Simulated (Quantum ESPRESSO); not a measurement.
Crystal: SnAs.

```xyz
2
Lattice="0.0000 2.8405 2.8405 2.8405 0.0000 2.8405 2.8405 2.8405 0.0000" Properties=species:S:1:pos:R:3 pbc="T T T"
Sn    0.0000    0.0000    0.0000
As    2.8405    2.8405    2.8405
```

* Program: Quantum ESPRESSO 7.5
* Task: relaxation of cell and atoms
* Functional: revPBE
* Dispersion: D3
* Potentials or basis: PseudoDojo 0.4.1 SR PBE standard
* Cutoff: 1143 eV
* Density cutoff: 4572 eV
* k mesh: 8 × 8 × 8
* Occupations: methfessel-paxton, width 0.136 eV
* Spin: no spin polarisation

At the start: pressure 4.0 GPa; volume 22.92 Å³/atom.

**Question.** How do energy, volume and symmetry change on relaxing?

**Answer.** Over 4 steps the energy falls by 15.5 meV/atom and the volume is 24.21 Å³/atom (+5.6 %); space group Fm-3m (No. 225, to 0.05 Å).

The path:
```tsv
step	energy change (eV)	largest force (eV/Å)	pressure (GPa)	volume (Å³)
1	0.0000	0.0000	3.98	45.84
2	-0.0123	0.0000	3.03	46.40
3	-0.0309	0.0000	0.13	48.33
4	-0.0309	0.0000	0.00	48.42
```

Final structure:
```yaml
crystal:
  lattice:
    - [0.00000, 2.89292, 2.89292]
    - [2.89292, 0.00000, 2.89292]
    - [2.89292, 2.89292, 0.00000]
  atoms:
    - { symbol: Sn, position: [0.00000, 0.00000, 0.00000] }
    - { symbol: As, position: [0.50000, 0.50000, 0.50000] }
```

Caveat: the potentials were made for another functional, which shifts forces and pressure; pairwise dispersion overbinds metals, which lowers pressure and volume.

The revPBE+D3 cell relaxation behind this (2 atoms in its input) needed 2.1 min of wall time on one thread of Arm Neoverse V2. The host was shared with other jobs.
